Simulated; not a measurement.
# Strain and the gap of BaHI (P4/nmm)

BaHI (started from an entry of an open crystallographic database) with hydrogen sites as listed, relaxed with r2SCAN in a plane-wave code. It is tetragonal, P4/nmm (No. 129); a = 4.740 Å, c = 7.824 Å in the conventional setting, 29.29 Å³ an atom. Ba is surrounded by 4 H at 2.73 Å and 6 I at 3.60–4.00 Å; H is surrounded by 4 Ba at 2.73 Å and 4 I at 3.56 Å; I is surrounded by 4 H at 3.56 Å and 6 Ba at 3.60–4.00 Å.

The axes x, y and z are those of this cell:
```
Ba H I
1.0
     4.73981    0.00000    0.00000
     0.00000    4.73981    0.00000
     0.00000    0.00000    7.82360
Ba H I
2 2 2
Direct
  0.00000 0.50000 0.17212
  0.50000 0.00000 0.82788
  0.00000 0.00000 0.00000
  0.50000 0.50000 0.00000
  0.00000 0.50000 0.66036
  0.50000 0.00000 0.33964
```

Unstrained: With PBE the gap is 2.775 eV and direct, at Z. The r2SCAN gap is direct at Z: 3.185 eV. The HSE06 gap is direct at Z: 3.663 eV. Meshes: PBE 6×6×4, r2SCAN 6×6×4, HSE06 4×4×2. Strains are changes of length per length. After each strain the atoms were relaxed again with r2SCAN in this cell and within any symmetry left, so distortions that break it or need a larger cell weren't tested; points keep the names that they have in the unstrained zone. The values are computed, spin-unpolarised, and not measurements.

Changes of the least gap in eV (an overlap counts as a negative gap):
```csv
strain,volume change (%),space group,PBE,r2SCAN,HSE06,"energy rise, r2SCAN (meV/atom)"
uniaxial -1.17 % along z,-1.2,P4/nmm,-0.019,-0.021,-0.022,0.3
isotropic -2.74 % on every length,-8.0,P4/nmm,-0.255,-0.256,-0.270,18.7
isotropic -2.37 % on every length,-6.9,P4/nmm,-0.218,-0.218,-0.230,13.8
```

Uniaxial -1.17 % along z, other directions held. HSE06: the gap goes from 3.663 to 3.641 eV (-0.022 eV). Stress change with r2SCAN, compression positive: xx +0.23, yy +0.23, zz +0.37 GPa.

Isotropic -2.74 % on every length. HSE06: the gap goes from 3.663 to 3.393 eV (-0.270 eV). Stress change with r2SCAN, compression positive: xx +3.03, yy +3.03, zz +2.31 GPa. For HSE06, dE_g/d ln V = 3.2 eV over this step.

Isotropic -2.37 % on every length. HSE06: the gap goes from 3.663 to 3.433 eV (-0.230 eV). Stress change with r2SCAN, compression positive: xx +2.55, yy +2.55, zz +1.94 GPa. For HSE06, dE_g/d ln V = 3.2 eV over this step.

Spin-orbit coupling is left out, which matters wherever the heavy atoms make up the band edges.

The meshes of the hybrids are coarse, so their gaps aren't converged to the digits shown.

Wall-clock times with 6 atoms in the input: PBE single point (4 runs), 4 to 4.3 s each; r2SCAN single point (4 runs), 8.4 to 8.7 s each; HSE06 single point (4 runs), 60 to 69 s each. They ran on 4 threads of Arm Neoverse V1. Launch command: `dft run input.yaml --threads 4 --pin off --max-ram 4608MiB --backend cpu --events-out ev --progress --plain --runs-dir out`. The times give a sense of scale, and aren't a controlled comparison. The hosts were shared, and the program was a development build.
